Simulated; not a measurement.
# Pd (P6_3/mmc): further runs

The runs below take Pd through single point, equation of state, with PBEsol.

All numbers are computed with an electronic-structure code; they aren't measurements. Logs are shortened: lines on timing, memory, paths and dates and some standing lists are left out, and cuts for length are marked.

## (1) The crystal as given

Symmetry: P6_3/mmc, No. 194, hexagonal system. Conventional cell: a = 2.784 Å, b = 2.784 Å, c = 4.629 Å, α = 90.00°, β = 90.00°, γ = 120.00°. Pd (site symmetry -6m2) is surrounded by 12 Pd at 2.78 to 2.82 Å.

This isn't the form of Pd at room conditions, which is fcc.

## (2) Single point, PBEsol, 14.60 Å³/atom (volume scaled by 0.94)

input.yaml reads:

```yaml
crystal:
  lattice:
    - [2.7268396102, 0.0, 0.0]
    - [-1.3634198051, 2.3615123745, 0.0]
    - [0.0, 0.0, 4.5343992815]
  atoms:
    - { symbol: Pd, position: [0.3333333333, 0.6666666667, 0.25] }
    - { symbol: Pd, position: [0.6666666667, 0.3333333333, 0.75] }
hamiltonian:
  xc: pbesol
  pseudopotentials: { kind: paw }
kpoints:
  mp_grid: { grid: [11, 11, 6] }
scf:
  occupations: { method: fermi_dirac, width: 0.05 }
output:
  forces: true
  stress: true
  eigenvalues: true
```

Potentials or basis: built-in PAW.

Started as:

```
dft run input.yaml --threads 2 --pin off --max-ram 5632MiB --backend cpu --events-out ev --progress --plain --runs-dir out
```

Standard output:

```text
Warning: RAYON_NUM_THREADS=2 ignored (pool sized by the plan → 2); use --threads N
Engine: dft, x86_64-unknown-linux-gnu
Pseudopotentials: kind: paw
Pseudopotential: Pd, paw, valence charge 18, recommended cutoff 420 eV (normal), Pd.paw
Functional definition: PBEsol
  exchange = pbesol_x
  correlation = pbesol_c
Crystal: 2 atoms, lattice volume = 29.199 Å³
Basis set: ecut = 420 eV, 573 PW (Γ), exchange–correlation on 40×40×64 points (8 copies of the dense FFT grid, shifted against one another)
Bands: 22, of which v1, the nominal top of the filled ones, is band 18 counted from 1 (17 counted from 0)
Symmetry: 24 space group operations
Space group: P63/mmc (ITA 194), of the structure as read, at distance tolerance 3.1e-5 Å
k-points: 64 of 726
Non-local potential: Pd, projectors of the file, l = 0: 2, l = 1: 2, l = 2: 2, l = 3: 1
PAW form: soft (Blöchl's): semilocal exchange-correlation on the pseudo side does not see the compensation charge
PAW frozen core: Pd, regenerated for the run's functional, and the local potential with it (the file was generated under x = pbe(κ = 0.804, μ = 0.2195149727645171), c = pbe(β = 0.06672455060314922))
PAW one-centre angular grid: Pd, 590 points (default); XC on 64 Gauss nodes
Initial density: superposition of atomic densities (neutral atoms: chi_scale 0, normalization atom), corrected by the library's trained network
Initial wavefunctions: pseudopotential atomic-orbital guess
Functional: x = pbesol(κ = 0.804, μ = 0.12345679012345678), c = pbesol(β = 0.046)
SCF iter   1: F=—  HF=-13813.235509 eV  |F-HF|=—  |Δ(HF+E_count)|=         —  Δρ=1.14e-2  dr2=2.86e-2  ethr=1.77e-3  ⟨swp⟩=5.7  Hψ=6364  notcnv=0
preconditioner: auto → Kerker (q_TF=auto, 2.825 Å⁻¹)  [metal: Δε(μ)=0.012 eV  Ē_g=9.495 eV  σ=0.050 eV  W_gap=0.06  n_scr=10 (ndim 8)  ℏωp=30.7 eV  f_vac=0.000  D(μ)=5.55/eV (n_scr^D=98)]
SCF iter   2: F=—  HF=-13813.229360 eV  |F-HF|=—  |Δ(HF+E_count)|=   6.15e-3  Δρ=4.41e-3  dr2=4.49e-3  ethr=7.95e-5  ⟨swp⟩=2.3  Hψ=2341  notcnv=0
SCF iter   3: F=—  HF=-13813.228255 eV  |F-HF|=—  |Δ(HF+E_count)|=   1.11e-3  Δρ=8.38e-4  dr2=1.37e-4  ethr=1.25e-5  ⟨swp⟩=2.2  Hψ=1920  notcnv=0
SCF iter   4: F=—  HF=-13813.228242 eV  |F-HF|=—  |Δ(HF+E_count)|=   1.24e-5  Δρ=1.63e-4  dr2=4.25e-6  ethr=3.81e-7  ⟨swp⟩=2.4  Hψ=1895  notcnv=0
SCF iter   5: F=—  HF=-13813.228252 eV  |F-HF|=—  |Δ(HF+E_count)|=   9.40e-6  Δρ=4.21e-5  dr2=3.51e-7  ethr=1.18e-8  ⟨swp⟩=2.1  Hψ=2314  notcnv=0
SCF iter   6: F=-13813.228252 eV  HF=-13813.228252 eV  |F-HF|=5.99e-9  |Δ(HF+E_count)|=   2.19e-8  Δρ=1.14e-5  dr2=2.39e-8  ethr=2.78e-10  ⟨swp⟩=4.0  Hψ=4627  notcnv=0
SCF 1 converged in 6 iterations: F = -13813.228252 eV  dr2 = 2.39e-8
SCF converged after 6 iterations
Free energy (F): -13813.228252 eV
Harris-Foulkes:  -13813.228252 eV  (|F-HF|=5.99e-9)
Internal energy: -13813.183742 eV  (E = F + TS)
E sigma→0 (E₀):  -13813.205997 eV
Entropy (-TS):   -0.044510 eV (-22.255 meV/atom)
Fermi energy:    19.944229 eV
--- Per-component energies (eV) ---
  E_band       = -269.411664
  E_kinetic    = 1027.189910
  E_local      = -3469.227455  (includes V_loc(G=0)·N_el)
  E_nonlocal   = 438.526392
  E_hartree    = 1407.847862
  E_xc         = -335.548656
  E_vxc        = -422.595406  (∫ρ·V_xc dr)
  E_paw        = -7369.562753  (= ΣΔE_a)
  E_vpaw       = -659.006543  (= ΣTr[D̂ρ^β])
  E_aug_tail   = 0.000441  (compensation charges beyond the density's cutoff)
  E_ewald      = -5513.014530
  E_core_change = 0.605048  (= ΣΔE_core)
  E_smearing   = -0.044510  (= −TS)
  E_closure    = -0.000000  (closes the sum)
  Σ components = -13813.228252   (vs F -13813.228252, Δ=0.00e0)
--- Forces (eV/Å), atoms counted from 1 ---
  atom   1  Pd     0.00000000     0.00000000     0.00000000
  atom   2  Pd    -0.00000000     0.00000000     0.00000000
  max |Σ_I F_I| component: 4.63e-18 eV/Å
--- Stress (GPa, compression-positive) ---
        0.159218       0.000000       0.000000
       -0.000000       0.159218       0.000000
        0.000000       0.000000       0.566748
  P = ⅓ Tr σ = 0.2951 GPa (2.951 kbar)
--- Band table (eV; the first three rows and the last of 64) ---
  k-point 0: bands = ["-64.1629", "-64.1099", "-30.0474", "-29.7432", "-29.7432", "-29.6879", "-29.6879", "-29.6381", "12.5969", "14.4885", "16.9154", "17.1215", "17.1215", "17.4886", "17.4886", "18.2070", "18.2070", "19.6906", "19.6906", "20.6636", "26.9806", "36.8616"]
  k-point 1: bands = ["-64.1594", "-64.1135", "-30.0205", "-29.7395", "-29.7395", "-29.6916", "-29.6916", "-29.6661", "12.8425", "14.5298", "16.8476", "17.0663", "17.0663", "17.4100", "17.4100", "18.3936", "18.3936", "19.6575", "19.6575", "19.6860", "28.3238", "36.4328"]
  k-point 2: bands = ["-64.1497", "-64.1232", "-29.9467", "-29.7420", "-29.7294", "-29.7294", "-29.7018", "-29.7018", "13.5067", "14.5638", "16.7370", "17.0175", "17.0175", "17.2348", "17.2348", "18.0365", "18.7984", "18.7984", "19.5149", "19.5149", "31.0906", "35.7742"]
  k-point 63: bands = ["-64.0901", "-64.0901", "-30.0318", "-30.0318", "-29.9400", "-29.9400", "-29.7356", "-29.7356", "15.5921", "15.5921", "16.2392", "16.2392", "17.0564", "17.0564", "18.1526", "18.1526", "19.7775", "19.7775", "26.2556", "26.2556", "28.7114", "28.7114"]
```

Run time: 6.7 s. Hardware: 2 threads of Intel Xeon at 2.50GHz (Skylake/Cascade Lake), shared host; peak memory 0.33 GiB.

What came out:

| Property | Result |
| --- | --- |
| Free energy | -13813.2283 eV |
| Pressure | 0.3 GPa |
| Band gap on the k mesh | none (metal or under the smearing width) |

Caveat: the PAW data sets come from PBE, with cores solved anew for the run's functional, which leaves a small shift of forces and pressure.

## (3) Single point, PBEsol, 14.91 Å³/atom (volume scaled by 0.96)

Edit input.yaml of step 2 so:

```diff
@@ -2,5 +2,5 @@
   lattice:
-    - [2.7268396102, 0.0, 0.0]
-    - [-1.3634198051, 2.3615123745, 0.0]
-    - [0.0, 0.0, 4.5343992815]
+    - [2.7460433387, 0.0, 0.0]
+    - [-1.3730216694, 2.3781432912, 0.0]
+    - [0.0, 0.0, 4.566332723]
   atoms:
@@ -19 +19,5 @@
   eigenvalues: true
+  write_density: true
+  write_potential: true
+  elf: true
+  volumetric_format: npy
```

Potentials or basis: built-in PAW.

Started as:

```
dft run input.yaml --threads 2 --pin off --max-ram 5632MiB --backend cpu --events-out ev --progress --plain --runs-dir out
```

Wall time 8.3 s (2 threads of Intel Xeon at 2.50GHz (Skylake/Cascade Lake), shared host); peak memory 0.33 GiB.

It converged, with:

```
Free energy            : -13813.2214 eV
Pressure               : -3.8 GPa
Band gap on the k mesh : none (metal or under the smearing width)
```

Caveat: the PAW data sets come from PBE, with cores solved anew for the run's functional, which leaves a small shift of forces and pressure.

## (4) Single point, PBEsol, 15.22 Å³/atom (volume scaled by 0.98)

Edit input.yaml of step 3 so:

```diff
@@ -2,5 +2,5 @@
   lattice:
-    - [2.7460433387, 0.0, 0.0]
-    - [-1.3730216694, 2.3781432912, 0.0]
-    - [0.0, 0.0, 4.566332723]
+    - [2.7649821671, 0.0, 0.0]
+    - [-1.3824910836, 2.3945447978, 0.0]
+    - [0.0, 0.0, 4.597825668]
   atoms:
@@ -19,5 +19 @@
   eigenvalues: true
-  write_density: true
-  write_potential: true
-  elf: true
-  volumetric_format: npy
```

Started as:

```
dft run input.yaml --threads 2 --pin off --max-ram 5632MiB --backend cpu --events-out ev --progress --plain --runs-dir out
```

Run time: 5.9 s. Hardware: 2 threads of Intel Xeon at 2.50GHz (Skylake/Cascade Lake), shared host; peak memory 0.33 GiB.

It converged, with:

| Quantity | Value |
| --- | --- |
| Free energy | -13813.1998 eV |
| Pressure | -7.3 GPa |
| Band gap on the k mesh | none (metal or under the smearing width) |

Caveat: the PAW data sets come from PBE, with cores solved anew for the run's functional, which leaves a small shift of forces and pressure.

## (5) Single point, PBEsol, 15.53 Å³/atom

Edit input.yaml of step 4 so:

```diff
@@ -2,5 +2,5 @@
   lattice:
-    - [2.7649821671, 0.0, 0.0]
-    - [-1.3824910836, 2.3945447978, 0.0]
-    - [0.0, 0.0, 4.597825668]
+    - [2.7836650458, 0.0, 0.0]
+    - [-1.3918325229, 2.4107246453, 0.0]
+    - [0.0, 0.0, 4.628893]
   atoms:
@@ -19 +19,5 @@
   eigenvalues: true
+  write_density: true
+  write_potential: true
+  elf: true
+  volumetric_format: npy
```

Started as:

```
dft run input.yaml --threads 2 --pin off --max-ram 5632MiB --backend cpu --events-out ev --progress --plain --runs-dir out
```

Run time: 8.8 s. Hardware: 2 threads of Intel Xeon at 2.50GHz (Skylake/Cascade Lake), shared host; peak memory 0.34 GiB.

The run converged. Its results:

```
Free energy            : -13813.1656 eV
Pressure               : -10.3 GPa
Band gap on the k mesh : none (metal or under the smearing width)
```

Caveat: the PAW data sets come from PBE, with cores solved anew for the run's functional, which leaves a small shift of forces and pressure.

## (6) Single point, PBEsol, 15.84 Å³/atom (volume scaled by 1.02)

Edit input.yaml of step 5 so:

```diff
@@ -2,5 +2,5 @@
   lattice:
-    - [2.7836650458, 0.0, 0.0]
-    - [-1.3918325229, 2.4107246453, 0.0]
-    - [0.0, 0.0, 4.628893]
+    - [2.8021004509, 0.0, 0.0]
+    - [-1.4010502255, 2.4266901745, 0.0]
+    - [0.0, 0.0, 4.6595488139]
   atoms:
@@ -19,5 +19 @@
   eigenvalues: true
-  write_density: true
-  write_potential: true
-  elf: true
-  volumetric_format: npy
```

Potentials or basis: built-in PAW.

Started as:

```
dft run input.yaml --threads 2 --pin off --max-ram 5632MiB --backend cpu --events-out ev --progress --plain --runs-dir out
```

Run time: 6.8 s. Hardware: 2 threads of Intel Xeon at 2.50GHz (Skylake/Cascade Lake), shared host; peak memory 0.33 GiB.

Results (log left out):

```
Free energy            : -13813.1203 eV
Pressure               : -13.0 GPa
Band gap on the k mesh : none (metal or under the smearing width)
```

Caveat: the PAW data sets come from PBE, with cores solved anew for the run's functional, which leaves a small shift of forces and pressure.

## (7) Single point, PBEsol, 16.15 Å³/atom (volume scaled by 1.04)

Edit input.yaml of step 6 so:

```diff
@@ -2,5 +2,5 @@
   lattice:
-    - [2.8021004509, 0.0, 0.0]
-    - [-1.4010502255, 2.4266901745, 0.0]
-    - [0.0, 0.0, 4.6595488139]
+    - [2.8202964182, 0.0, 0.0]
+    - [-1.4101482091, 2.4424483444, 0.0]
+    - [0.0, 0.0, 4.6898064722]
   atoms:
@@ -19 +19,5 @@
   eigenvalues: true
+  write_density: true
+  write_potential: true
+  elf: true
+  volumetric_format: npy
```

Started as:

```
dft run input.yaml --threads 2 --pin off --max-ram 5632MiB --backend cpu --events-out ev --progress --plain --runs-dir out
```

Wall time 9.8 s (2 threads of Intel Xeon at 2.50GHz (Skylake/Cascade Lake), shared host); peak memory 0.34 GiB.

It converged, with:

- Free energy: -13813.0654 eV
- Pressure: -15.3 GPa
- Band gap on the k mesh: none (metal or under the smearing width)

Caveat: the PAW data sets come from PBE, with cores solved anew for the run's functional, which leaves a small shift of forces and pressure.

## (8) Single point, PBEsol, 16.46 Å³/atom (volume scaled by 1.06)

Edit input.yaml of step 7 so:

```diff
@@ -2,5 +2,5 @@
   lattice:
-    - [2.8202964182, 0.0, 0.0]
-    - [-1.4101482091, 2.4424483444, 0.0]
-    - [0.0, 0.0, 4.6898064722]
+    - [2.838260574, 0.0, 0.0]
+    - [-1.419130287, 2.4580057597, 0.0]
+    - [0.0, 0.0, 4.7196786564]
   atoms:
@@ -19,5 +19 @@
   eigenvalues: true
-  write_density: true
-  write_potential: true
-  elf: true
-  volumetric_format: npy
```

Started as:

```
dft run input.yaml --threads 2 --pin off --max-ram 5632MiB --backend cpu --events-out ev --progress --plain --runs-dir out
```

Run time: 6 s. Hardware: 2 threads of Intel Xeon at 2.50GHz (Skylake/Cascade Lake), shared host; peak memory 0.33 GiB.

It converged, with:

| Property | Result |
| --- | --- |
| Free energy | -13813.0023 eV |
| Pressure | -17.2 GPa |
| Band gap on the k mesh | none (metal or under the smearing width) |

Caveat: the PAW data sets come from PBE, with cores solved anew for the run's functional, which leaves a small shift of forces and pressure.

## (9) Equation of state, PBEsol

Potentials or basis: built-in PAW.

This step only gathers the single runs of the series.

What came out:

| Item | Value |
| --- | --- |
| Equilibrium volume | 14.62 Å³/atom (rough: see the caveat) |
| Bulk modulus at fixed shape and positions | 203 GPa (rough) |

Energy against volume, from the lowest point:
```
volume (Å³/atom)  energy (meV/atom)
          14.600               0.00
          14.910               3.44
          15.221              14.21
          15.531              31.34
          15.842              53.99
          16.153              81.43
          16.463             112.98
```

Caveat: the minimum lies near or beyond the end of the volumes run; the cell was scaled at fixed shape and fractional positions, which overstates the stiffness of a crystal with free parameters, most of all of layers and chains.
